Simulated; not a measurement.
# Na (P6_3/mmc): notebook, part 2 of 2

The steps go on from the part before.

### Step 5. Relaxation of cell and atoms, PBEsol, target pressure 10 GPa, at which the enthalpy is minimised

The input, input.yaml:

```yaml
crystal:
  lattice:
    - [3.767, 0.0, 0.0]
    - [-1.8835, 3.2623176961, 0.0]
    - [0.0, 0.0, 6.154]
  atoms:
    - { symbol: Na, position: [0.6666666667, 0.3333333333, 0.75] }
    - { symbol: Na, position: [0.3333333333, 0.6666666667, 0.25] }
kpoints:
  mp_grid: { grid: [8, 8, 5] }
scf:
  occupations: { method: fermi_dirac, width: 0.05 }
hamiltonian:
  xc: pbesol
  pseudopotentials: { kind: all_electron, lapw: { basis_error: 0.001 } }
output:
  forces: true
  stress: true
relax:
  f_tol: 0.005
  max_steps: 60
  cell: { p_target: 10 }
```

Potentials or basis: all-electron LAPW, scalar-relativistic.

Launch:

```sh
$ dft run input.yaml --threads 1 --pin off --max-ram 3072MiB --backend cpu --events-out ev --progress --plain --runs-dir out
```

Standard output:

```text
Warning: RAYON_NUM_THREADS=1 ignored (pool sized by the plan → 1); use --threads N
The last accepted step is kept in <dir> (removed where the run ends without a failure and the disk answers)
LAPW: plane waves up to 4.535 Å⁻¹, error target 1.0e-3 eV per atom; small_component_spin mean_spin; Na in spheres of 1.827 Å, 9 of its electrons in bands, Dirac shells [] (how accurate: hamiltonian.pseudopotentials.lapw.basis_error, Limitations)
Engine: dft, aarch64-unknown-linux-gnu
Pseudopotentials: kind: all_electron
Pseudopotential: Na, LAPW, valence charge 9, lapw/all_electron/scalar/gaussian/Na, Koelling and Harmon's equation, gaussian nucleus
Functional definition: PBEsol
  exchange = pbesol_x
  correlation = pbesol_c
Crystal: 2 atoms, lattice volume = 75.627 Å³
Basis set: ecut = 78.35901395161292 eV, 135 PW (Γ), exchange–correlation at level 2
Bands: 13, of which v1, the nominal top of the filled ones, is band 9 counted from 1 (8 counted from 0)
Symmetry: 24 space group operations
Space group: P63/mmc (ITA 194), of the structure as read, at distance tolerance 4.2e-5 Å
k-points: 30 of 320
Non-local potential: Na, projectors of the file, none
Initial density: superposition of atomic densities (chi_scale 0.1, normalization cell)
Initial wavefunctions: plane waves of lowest kinetic energy (no species holds an atomic orbital)
Functional: x = pbesol(κ = 0.804, μ = 0.12345679012345678), c = pbesol(β = 0.046)
iter 1 solved again at ethr=1.96e-5 eV; its pass at ethr=1.00e-1 eV (dr2=3.53e-3 eV) is discarded
SCF iter   1: F=—  HF=-8819.069373 eV  |F-HF|=—  |Δ(HF+E_count)|=         —  Δρ=1.85e-3  dr2=3.52e-3  ethr=1.96e-5  ⟨swp⟩=4.2  Hψ=3064  notcnv=0
preconditioner: auto → none  [insulator: Δε(μ)=0.169 eV  Ē_g=4.768 eV  σ=0.050 eV  W_gap=0.55  n_scr=10 (ndim 8)  ℏωp=6.0 eV  f_vac=0.000  D(μ)=0.75/eV (n_scr^D=2)  ε∞_Penn≈2.6]
SCF iter   2: F=—  HF=-8819.066394 eV  |F-HF|=—  |Δ(HF+E_count)|=   2.98e-3  Δρ=9.05e-4  dr2=8.35e-4  ethr=1.96e-5  ⟨swp⟩=2.0  Hψ=1135  notcnv=0
iter 3 solved again at ethr=6.97e-8 eV; its pass at ethr=4.64e-6 eV (dr2=1.26e-5 eV) is discarded
SCF iter   3: F=—  HF=-8819.066208 eV  |F-HF|=—  |Δ(HF+E_count)|=   1.86e-4  Δρ=1.14e-4  dr2=1.25e-5  ethr=6.97e-8  ⟨swp⟩=2.1  Hψ=1925  notcnv=0
SCF iter   4: F=—  HF=-8819.066143 eV  |F-HF|=—  |Δ(HF+E_count)|=   6.51e-5  Δρ=1.22e-5  dr2=1.77e-7  ethr=6.93e-8  ⟨swp⟩=2.0  Hψ=1135  notcnv=0
SCF iter   5: F=-8819.066144 eV  HF=-8819.066144 eV  |F-HF|=1.92e-9  |Δ(HF+E_count)|=   3.99e-7  Δρ=5.87e-7  dr2=3.76e-10  ethr=9.81e-10  ⟨swp⟩=2.7  Hψ=1165  notcnv=0
SCF 1 converged in 5 iterations: F = -8819.066144 eV  dr2 = 3.76e-10
relax step   1: F+E_penalty+E_count = -8819.06614377 eV  Δ(F+E_penalty+E_count) = +0.000e0 eV  max|allowed force component| = 2.801e-19 eV/Å  Δτ_max = 0.0000 Å  P = -0.274 GPa  Ω = 75.627 Å³  (5 SCF iters, accepted)
Crystal: 2 atoms, lattice volume = 65.273 Å³
Basis set: ecut = 86.44105835263959 eV, 135 PW (Γ), exchange–correlation at level 2
Initial density: handed on by an earlier stage of this run
Initial wavefunctions: those handed on with the density
iter 1 solved again at ethr=3.35e-8 eV; its pass at ethr=1.00e-1 eV (dr2=6.02e-6 eV) is discarded
SCF iter   1: F=—  HF=-8819.046051 eV  |F-HF|=—  |Δ(HF+E_count)|=         —  Δρ=7.46e-5  dr2=6.26e-6  ethr=3.35e-8  ⟨swp⟩=6.6  Hψ=2791  notcnv=0
preconditioner: auto → none  [insulator: Δε(μ)=0.191 eV  Ē_g=5.208 eV  σ=0.050 eV  W_gap=0.58  n_scr=10 (ndim 8)  ℏωp=6.5 eV  f_vac=0.000  D(μ)=0.66/eV (n_scr^D=2)  ε∞_Penn≈2.6]
SCF iter   2: F=—  HF=-8819.046043 eV  |F-HF|=—  |Δ(HF+E_count)|=   8.38e-6  Δρ=3.85e-5  dr2=1.58e-6  ethr=3.35e-8  ⟨swp⟩=2.0  Hψ=1117  notcnv=0
iter 3 solved again at ethr=4.05e-10 eV; its pass at ethr=8.76e-9 eV (dr2=7.29e-8 eV) is discarded
SCF iter   3: F=—  HF=-8819.046043 eV  |F-HF|=—  |Δ(HF+E_count)|=   9.47e-8  Δρ=8.77e-6  dr2=7.30e-8  ethr=4.05e-10  ⟨swp⟩=2.0  Hψ=1910  notcnv=0
SCF iter   4: F=-8819.046043 eV  HF=-8819.046043 eV  |F-HF|=2.16e-9  |Δ(HF+E_count)|=   1.52e-8  Δρ=1.54e-6  dr2=1.80e-9  ethr=4.05e-10  ⟨swp⟩=2.9  Hψ=1154  notcnv=0
SCF 2 converged in 4 iterations: F = -8819.046043 eV  dr2 = 1.80e-9
relax step   2: F+E_penalty+E_count = -8819.04604265 eV  Δ(F+E_penalty+E_count) = +2.010e-2 eV  max|allowed force component| = 6.325e-20 eV/Å  Δτ_max = 0.0000 Å  P = +1.046 GPa  Ω = 65.273 Å³  (4 SCF iters, accepted)
Crystal: 2 atoms, lattice volume = 56.007 Å³
Basis set: ecut = 95.7294253622405 eV, 135 PW (Γ), exchange–correlation at level 2
iter 1 solved again at ethr=1.39e-7 eV; its pass at ethr=1.00e-1 eV (dr2=2.50e-5 eV) is discarded
SCF iter   1: F=—  HF=-8818.926955 eV  |F-HF|=—  |Δ(HF+E_count)|=         —  Δρ=1.66e-4  dr2=2.37e-5  ethr=1.39e-7  ⟨swp⟩=5.8  Hψ=2667  notcnv=0
preconditioner: auto → none  [insulator: Δε(μ)=0.221 eV  Ē_g=5.694 eV  σ=0.050 eV  W_gap=0.62  n_scr=8 (ndim 8)  ℏωp=7.0 eV  f_vac=0.000  D(μ)=0.59/eV (n_scr^D=2)  ε∞_Penn≈2.5]
SCF iter   2: F=—  HF=-8818.926889 eV  |F-HF|=—  |Δ(HF+E_count)|=   6.54e-5  Δρ=7.60e-5  dr2=5.00e-6  ethr=1.32e-7  ⟨swp⟩=2.0  Hψ=1084  notcnv=0
iter 3 solved again at ethr=7.70e-10 eV; its pass at ethr=2.78e-8 eV (dr2=1.39e-7 eV) is discarded
SCF iter   3: F=—  HF=-8818.926880 eV  |F-HF|=—  |Δ(HF+E_count)|=   9.53e-6  Δρ=1.29e-5  dr2=1.38e-7  ethr=7.70e-10  ⟨swp⟩=2.0  Hψ=1870  notcnv=0
[... 31 lines left out ...]
iter 3 solved again at ethr=7.18e-11 eV; its pass at ethr=4.80e-9 eV (dr2=1.29e-8 eV) is discarded
SCF iter   3: F=—  HF=-8818.471978 eV  |F-HF|=—  |Δ(HF+E_count)|=   6.16e-7  Δρ=5.30e-6  dr2=1.28e-8  ethr=7.18e-11  ⟨swp⟩=2.0  Hψ=1826  notcnv=0
SCF iter   4: F=-8818.471978 eV  HF=-8818.471978 eV  |F-HF|=2.69e-10  |Δ(HF+E_count)|=   5.09e-8  Δρ=4.50e-7  dr2=8.42e-11  ethr=7.12e-11  ⟨swp⟩=2.0  Hψ=1040  notcnv=0
SCF 6 converged in 4 iterations: F = -8818.471978 eV  dr2 = 8.42e-11
relax step   6: F+E_penalty+E_count = -8818.47197774 eV  Δ(F+E_penalty+E_count) = -6.113e-2 eV  max|allowed force component| = 1.084e-18 eV/Å  Δτ_max = 0.0000 Å  P = +9.941 GPa  Ω = 44.073 Å³  (4 SCF iters, accepted)
Crystal: 2 atoms, lattice volume = 44.007 Å³
Basis set: ecut = 112.4247925042515 eV, 135 PW (Γ), exchange–correlation at level 2
iter 1 solved again at ethr=4.20e-10 eV; its pass at ethr=1.00e-1 eV (dr2=7.56e-8 eV) is discarded
SCF iter   1: F=—  HF=-8818.467864 eV  |F-HF|=—  |Δ(HF+E_count)|=         —  Δρ=6.97e-6  dr2=2.66e-8  ethr=4.20e-10  ⟨swp⟩=5.7  Hψ=2571  notcnv=0
preconditioner: auto → none  [insulator: Δε(μ)=0.325 eV  Ē_g=6.512 eV  σ=0.050 eV  W_gap=0.73  n_scr=8 (ndim 8)  ℏωp=7.9 eV  f_vac=0.000  D(μ)=0.53/eV (n_scr^D=2)  ε∞_Penn≈2.5]
SCF iter   2: F=-8818.467864 eV  HF=-8818.467864 eV  |F-HF|=4.05e-9  |Δ(HF+E_count)|=   5.22e-8  Δρ=3.35e-6  dr2=6.10e-9  ethr=1.48e-10  ⟨swp⟩=2.0  Hψ=1040  notcnv=0
SCF 7 converged in 2 iterations: F = -8818.467864 eV  dr2 = 6.10e-9
relax step   7: F+E_penalty+E_count = -8818.46786391 eV  Δ(F+E_penalty+E_count) = +4.114e-3 eV  max|allowed force component| = 1.012e-18 eV/Å  Δτ_max = 0.0000 Å  P = +9.999 GPa  Ω = 44.007 Å³  (2 SCF iters, accepted)
Basis set: ecut = 112.4247925042515 eV, 111 PW (Γ), exchange–correlation at level 2
iter 1 solved again at ethr=4.84e-11 eV; its pass at ethr=1.00e-1 eV (dr2=8.72e-9 eV) is discarded
SCF iter   1: F=—  HF=-8818.467848 eV  |F-HF|=—  |Δ(HF+E_count)|=         —  Δρ=3.76e-6  dr2=6.78e-9  ethr=4.84e-11  ⟨swp⟩=4.4  Hψ=2834  notcnv=0  reapply=16
SCF iter   2: F=-8818.467848 eV  HF=-8818.467848 eV  |F-HF|=6.70e-9  |Δ(HF+E_count)|=   1.70e-8  Δρ=1.85e-6  dr2=1.62e-9  ethr=3.76e-11  ⟨swp⟩=2.0  Hψ=1040  notcnv=0
SCF 8 converged in 2 iterations: F = -8818.467848 eV  dr2 = 1.62e-9
relax step   8: F+E_penalty+E_count = -8818.46784785 eV  Δ(F+E_penalty+E_count) = +1.607e-5 eV  max|allowed force component| = 1.662e-18 eV/Å  Δτ_max = 0.0000 Å  P = +9.999 GPa  Ω = 44.007 Å³  stress off target by 1.78e-2 GPa  SCF on the basis re-selected at this cell (its energy is not comparable with the rows above)  (2 SCF iters)
basis re-selected at this cell: Δ(F+E_penalty+E_count) = +1.607e-5 eV, ΔP = +0.000 GPa vs the last step (what re-selecting the basis moved, after the strain that the cell walked since its last selection, with what the two solves' SCF thresholds leave and, on support functions, any second-order correction that the steps lacked; it is no measure of the basis error at this ecutwfc). This SCF's stress stands 1.78e-2 GPa from its target on what of the cell is left free (relax.cell.stress_tol is 5.00e-2 GPa) and its largest allowed force component is 1.66e-18 eV/Å (relax.f_tol is 5.00e-3 eV/Å): within both
SCF converged after 2 iterations
Free energy (F): -8818.467848 eV
Harris-Foulkes:  -8818.467848 eV  (|F-HF|=6.70e-9)
Internal energy: -8818.463441 eV  (E = F + TS)
E sigma→0 (E₀):  -8818.465645 eV
Entropy (-TS):   -0.004407 eV (-2.203 meV/atom)
Fermi energy:    4.417550 eV
--- Per-component energies (eV) ---
  E_band       = -431.174143
  E_kinetic    = 8829.625120
  E_xc         = -761.615405
  E_electrostatic = -16886.473156  (all electrons and nuclei)
  E_smearing   = -0.004407  (= −TS)
  E_closure    = 0.000000  (closes the sum)
  E_atoms      = -8816.287144  (free atoms, spherical and without spin; not in F)
  Σ components = -8818.467848   (vs F -8818.467848, Δ=0.00e0)
  Basis errors (estimates in eV, not in F): energy 7.6e-4 per atom: plane waves 7.6e-4 (4.0e-4 summed), levels above the bands 1.8e-46, relativity 8.6e-10, radial functions 1.8e-6, core shells 3.0e-14; eigenvalues (radial functions only) 3.0e-6; not estimated: angular momenta, meshes, grids; target (lapw.basis_error) 1.0e-3; muffin-tin radii Na 1.525 Å
--- Forces (eV/Å), atoms counted from 1 ---
  atom   1  Na    -0.00000000    -0.00000000    -0.00000000
  atom   2  Na     0.00000000     0.00000000     0.00000000
  max |Σ_I F_I| component: 1.45e-19 eV/Å
--- Stress (GPa, compression-positive) ---
       10.007289      -0.000000      -0.000000
       -0.000000      10.007289      -0.000000
       -0.000000      -0.000000       9.982163
  P = ⅓ Tr σ = 9.9989 GPa (99.989 kbar)
--- Relaxed structure (7 steps of the walk, 7 accepted, 1 SCFs on fresh bases) ---
  F+E_penalty+E_count = -8818.46784785 eV   max|allowed force component| = 1.662e-18 eV/Å   (the final SCF, on the basis selected at the relaxed cell)
  cell:  # Å, volume = 44.0068 Å³
    - [3.160540374572637, 2.2159507470297845e-34, 4.574866058384071e-34]
    - [-1.5802701872863185, 2.737108254066289, -2.01840725630662e-17]
    - [7.473779061084584e-34, -3.8075011119376867e-17, 5.087054008598062]
  atoms:
    - { symbol: Na, position: [0.6666666666666667, 0.33333333333333337, 0.7499999999999999] }
    - { symbol: Na, position: [0.33333333333333337, 0.6666666666666667, 0.25] }
```

It took 9.1 s on 1 thread of Arm Neoverse V1, shared host; peak memory 0.21 GiB.

Results:

- Free energy: -8818.4678 eV
- Relaxed volume: 22.00 Å³/atom
- Relaxed cell: a = 3.161 Å, b = 3.161 Å, c = 5.087 Å, α = 90.00°, β = 90.00°, γ = 120.00°
- Space group after relaxing (to 0.05 Å): P6_3/mmc (No. 194)
- Energy change on relaxing (the enthalpy is what falls): +299.1 meV/atom
- Ionic steps: 8
- Pressure after relaxing: 10.0 GPa

The path:
| step | energy change (eV) | largest force (eV/Å) | volume (Å³) |
| --- | --- | --- | --- |
| 1 | 0.0000 | 0.0000 | 75.63 |
| 2 | 0.0201 | 0.0000 | 65.27 |
| 3 | 0.1393 | 0.0000 | 56.01 |
| 4 | 0.3974 | 0.0000 | 47.79 |
| 5 | 0.6553 | 0.0000 | 43.13 |
| 6 | 0.5942 | 0.0000 | 44.07 |
| 7 | 0.5983 | 0.0000 | 44.01 |
| 8 | 0.5983 | 0.0000 | 44.01 |

Final structure:
```
Na
1.0
     3.16054    0.00000    0.00000
    -1.58027    2.73711    0.00000
     0.00000    0.00000    5.08705
Na
2
Direct
  0.66667 0.33333 0.75000
  0.33333 0.66667 0.25000
```

Caveat: the volume moved by over 15 %.

### Step 6. Overview

| task | cell | cutoff (eV) | pressure (GPa) |
| --- | --- | --- | --- |
| single point | strain_z = 0 | 71 | -0.3 |
| relaxation of cell and atoms | relaxed | - | 0.0 |
| relaxation of cell and atoms | relaxed to 5 GPa | - | 5.0 |
| relaxation of cell and atoms | relaxed to 10 GPa | - | 10.0 |

Alike in all rows: level PBEsol; potentials or basis all-electron LAPW, scalar-relativistic; no spin polarisation; k mesh 8 × 8 × 5; smearing fermi-dirac 0.05 eV; basis error allowed 0.001 eV/atom.

Caveats: the volume moved by over 15 % (some runs).

Compare energies only between runs with the same functional and basis.
